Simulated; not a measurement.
GaI3 (P2_1/c) from a database structure, relaxed with r2SCAN+rVV10. It is monoclinic, P2_1/c (No. 14); conventional cell a = 9.548 Å, b = 6.002 Å, c = 11.788 Å, β = 107.7°, 40.21 Å³ an atom. Ga is surrounded by 4 I at 2.49–2.68 Å; I is surrounded by 1 Ga at 2.50 Å; I is surrounded by 1 Ga at 2.49 Å; I is surrounded by 2 Ga at 2.68 Å.

```
CELL_PARAMETERS angstrom
9.54767 0.00000 0.03802
0.00000 6.00182 0.00000
-3.63829 0.00000 11.21243
ATOMIC_POSITIONS crystal
Ga 0.80206 0.99836 0.95105
Ga 0.19794 0.49836 0.54895
Ga 0.19794 0.00164 0.04895
Ga 0.80206 0.50164 0.45105
I 0.66665 0.25239 0.78660
I 0.33335 0.75239 0.71340
I 0.33335 0.74761 0.21340
I 0.66665 0.24761 0.28660
I 0.66828 0.74382 0.04974
I 0.33172 0.24382 0.45026
I 0.33172 0.25618 0.95026
I 0.66828 0.75618 0.54974
I 0.99929 0.23169 0.11981
I 0.00071 0.73169 0.38019
I 0.00071 0.76831 0.88019
I 0.99929 0.26831 0.61981
```

4 runs of the program on this cell differ in the functional (and in the settings that go with it). Levels are in eV from each run's valence top; v1 is the last filled band, c1 the first empty one.

Run A, mean stress +0.7 GPa (compression positive):
```
point     v5     v3     v1    c1    c2    c3
    Γ  -0.46  -0.10   0.00  2.47  2.68  3.02
    Z  -0.40  -0.13  -0.06  2.58  2.58  3.28
    D  -0.38  -0.24  -0.22  2.70  2.70  3.33
```

Run B, mean stress +0.7 GPa (compression positive):
```
point     v5     v3     v1    c1    c2    c3
    Γ  -0.49  -0.08   0.00  3.80  4.04  4.28
    Z  -0.45  -0.16  -0.08  3.91  3.91  4.63
    D  -0.42  -0.28  -0.26  4.04  4.04  4.69
```

Run C, mean stress +0.8 GPa (compression positive):
```
point     v5     v3     v1    c1    c2    c3
    Γ  -0.48  -0.09   0.00  3.10  3.33  3.59
    Z  -0.43  -0.15  -0.08  3.20  3.20  3.92
    D  -0.41  -0.27  -0.25  3.33  3.33  3.98
```

Run D, mean stress +1.6 GPa (compression positive):
```
point     v5     v3     v1    c1    c2    c3
    Γ  -0.44  -0.09   0.00  2.14  2.34  2.56
    Z  -0.39  -0.13  -0.06  2.23  2.23  2.88
    D  -0.38  -0.24  -0.22  2.36  2.36  2.93
```

Question: Match the runs to PBE, r2SCAN, HSE06, PBE0.

Answer: A is r2SCAN, B is PBE0, C is HSE06, D is PBE. In order of the gap: PBE 2.13, r2SCAN 2.47, HSE06 3.10, PBE0 3.80 eV.

No spin polarisation and no zero-point or thermal motion.

Spin-orbit coupling is left out, which matters wherever the heavy atoms make up the band edges.

The stress of a hybrid is loosely converged in these runs.

The meshes of the hybrids are coarse, so their gaps aren't converged to the digits shown.

Time and hardware: 6 timed runs behind this (inputs of 16 atoms) took 9.7 s to 5.4 min of wall time each (median 1.9 min), on one NVIDIA H100 GPU, with 2 threads of AMD EPYC 7R13 (Zen 3). Of these: r2SCAN single point, 9.7 s; PBE band structure, 32 s; r2SCAN+rVV10 relaxation, 2.5 min; PBE0 single point, 5.4 min; HSE06 single point, 5.4 min. Each time covers all that its run computed. The hosts were shared with other jobs. The program was a development build.
